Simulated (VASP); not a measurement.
# Transport in the constant relaxation-time approximation: compounds in the wurtzite structure

PBE, Boltzmann transport, constant relaxation time, VASP 6.6.1. Variation: linear energy grid. Cutoff, mesh and other numerical settings are chosen for each system.

| System | k mesh | ELPH_TRANSPORT_DFERMI_TOL | Electron mobility at 300 K (cm²/(V s)) | Hole mobility at 300 K (cm²/(V s)) | Electrons less holes for that mobility (10^18 cm⁻³) | Holes less electrons for that mobility (10^18 cm⁻³) |
|---|---|---|---|---|---|---|
| BN | 9 × 9 × 5 | 1e-06 | 39 | 23 | 10.00 | 10.00 |
| AlN | 7 × 7 × 4 | 0.0001 | 87 | 5 | 1.00 | 1.00 |
| GaN | 7 × 7 × 4 | 0.0001 | 128 | 12 | 1.00 | 1.00 |
| ZnO | 7 × 7 × 4 | 1e-06 | 109 | 10 | 10.00 | 10.00 |
| ZnS | 6 × 6 × 3 | 1e-08 | 142 | 16 | 1.00 | 1.00 |
| CdS | 5 × 5 × 3 | 0.0001 | 142 | 15 | 5.00 | 5.00 |
| CdSe | 5 × 5 × 3 | 1e-08 | 177 | 16 | 10.00 | 10.00 |

Limits: Conductivity, mobility and heat conductivity scale with the typed relaxation time, here the same at all temperatures, so the change of scattering with temperature is missing; convergence in the dense mesh isn't shown: a finer one can change the values by tens of percent, and electrons in a sharp valley severalfold; noted for AlN, ZnS: on the linear energy grid this version miscounts the few carriers of a semiconductor, so its mobilities here are the conductivity over the typed density; spin-orbit coupling is left out, which matters most with heavy elements.

## Input for BN

INCAR:
```
PREC = Accurate
ENCUT = 520
EDIFF = 1E-8
LREAL = F
LASPH = T
LWAVE = F
LCHARG = F
ALGO = Normal
NELM = 100
ISMEAR = 0
SIGMA = 0.01
EFERMI = MIDGAP
GGA = PE
ELPH_MODE = TRANSPORT
ELPH_SCATTERING_APPROX = CRTA
TRANSPORT_RELAXATION_TIME = 1E-14
ELPH_ISMEAR = -24
ELPH_SELFEN_TEMPS = 100 200 300 400 500
ELPH_SELFEN_CARRIER_DEN = -1e21 -1e20 -1e19 1e19 1e20 1e21
TRANSPORT_NEDOS = 2001
ELPH_FERMI_NEDOS = 2001
KPAR = 4
ELPH_TRANSPORT_DRIVER = 1
ELPH_TRANSPORT_DFERMI_TOL = 1E-6
```

KPOINTS:
```
k-points
0
Gamma
  9 9 5
```

KPOINTS_ELPH:
```
Automatic mesh
0
Gamma
  52 52 28
  0 0 0
```

POSCAR:
```
BN
1.0
    2.5539396017      0.0000000000      0.0000000000
   -1.2769698009      2.2117765748      0.0000000000
    0.0000000000      0.0000000000      4.2268550000
N B
2 2
Direct
    0.3333333333      0.6666666667      0.1252760000
    0.6666666667      0.3333333333      0.6252760000
    0.3333333333      0.6666666667      0.4997240000
    0.6666666667      0.3333333333      0.9997240000
```

Commands:
```
cat potpaw_PBE.64/N/POTCAR potpaw_PBE.64/B/POTCAR > POTCAR
mpirun -np 4 vasp_std > vasp.out
```

Timing: 7 timed runs behind this (inputs of 4 atoms) needed 56 s to 16 min of wall time each (median 3.2 min), on 4 MPI ranks of various Intel Xeon processors. The hosts were shared with other jobs.
